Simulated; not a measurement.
AlP (started from an entry of an open crystallographic database), relaxed with r2SCAN in a plane-wave code. The symmetry is F-43m (No. 216, cubic); conventional cell a = 5.479 Å, 20.55 Å³ an atom. Al is surrounded by 4 P at 2.37 Å; P is surrounded by 4 Al at 2.37 Å.

The axes x, y and z are those of this cell:
```
Al P
1.0
     0.00000    2.73926    2.73926
     2.73926    0.00000    2.73926
     2.73926    2.73926    0.00000
Al P
1 1
Direct
  0.00000 0.00000 0.00000
  0.25000 0.25000 0.25000
```

Unstrained: The PBE gap is indirect, 1.602 eV (Γ to X), below the direct gap of 3.221 eV at Γ. r2SCAN gives an indirect gap of 1.927 eV, from Γ to X; the least direct gap is 3.908 eV at Γ. HSE06 gives an indirect gap of 2.285 eV, from Γ to X; the least direct gap is 4.157 eV at Γ. Meshes: PBE 8×8×8, r2SCAN 8×8×8, HSE06 6×6×6. Strains are changes of length per length, and xy shears are angles. After each strain the atoms were relaxed again with r2SCAN within the symmetry that the strain leaves, so tilts or polar shifts that break it weren't tested; points keep the names that they have in the unstrained zone. Calculated for a static, non-magnetic cell.

**Question.** Apply uniaxial +1.64 % along z, other directions held. How far does the gap move, against the unstrained cell?

**Answer.** PBE: the gap goes from 1.602 to 1.579 eV (-0.023 eV); the X points, equivalent before, split by 83 meV, and the conduction bottom lies at those like (0, 1/2, 1/2); with r2SCAN the top three valence levels at Γ, degenerate before, become 2+1 from the top over 83 meV. r2SCAN: the gap goes from 1.927 to 1.899 eV (-0.028 eV); the X points, equivalent before, split by 89 meV, and the conduction bottom lies at those like (0, 1/2, 1/2). HSE06: the gap goes from 2.285 to 2.259 eV (-0.026 eV); the X points, equivalent before, split by 87 meV, and the conduction bottom lies at those like (0, 1/2, 1/2). The r2SCAN energy rises by 2.3 meV an atom.

**Question.** One strain changed the r2SCAN stress by xx +2.95, yy +2.95, zz 0.00 GPa (compression positive) and the gap by -0.177 eV (PBE), -0.181 eV (r2SCAN), -0.181 eV (HSE06). Which kind of strain was it, and roughly how large?

**Answer.** Epitaxial -2.0 % in the xy plane, free normal strain +1.92 %. The pattern of the stress gives the kind; the size needs the stiffness, so it is an estimate.

**Question.** Estimate what xy shear, engineering strain (angle) -2.68 % does to the gap.

**Answer.** PBE: the gap goes from 1.602 to 1.450 eV (-0.152 eV); with r2SCAN the top three valence levels at Γ, degenerate before, become 1+1+1 from the top over 227 meV. r2SCAN: the gap goes from 1.927 to 1.767 eV (-0.160 eV). HSE06: the gap goes from 2.285 to 2.130 eV (-0.155 eV). The r2SCAN energy rises by 3.1 meV an atom.

**Question.** One strain changed the r2SCAN stress by xx -5.36, yy -5.36, zz -3.38 GPa (compression positive) and the gap by -0.070 eV (PBE), -0.091 eV (r2SCAN), -0.083 eV (HSE06). Which kind of strain was it, and roughly how large?

**Answer.** Biaxial +2.95 % in x and y, z held. The pattern of the stress gives the kind; the size needs the stiffness, so it is an estimate.

The meshes of the hybrids are coarse, so their gaps aren't converged to the digits shown.

The splittings at Γ are without spin-orbit coupling, which regroups them where it is of like size or larger.

Wall time of the runs with 2 atoms in the input: PBE single point (5 runs), 0.49 to 1 s each; r2SCAN single point (5 runs), 0.92 to 2.1 s each; HSE06 single point (5 runs), 13 to 18 s each. They ran on 4 threads of Intel Xeon Platinum 8488C (Sapphire Rapids). Launch command: `dft run input.yaml --threads 4 --pin off --max-ram 4608MiB --backend cpu --events-out ev --progress --plain --runs-dir out`. The times give a sense of scale, and aren't a controlled comparison. The hosts were shared with other jobs. The program was a development build.
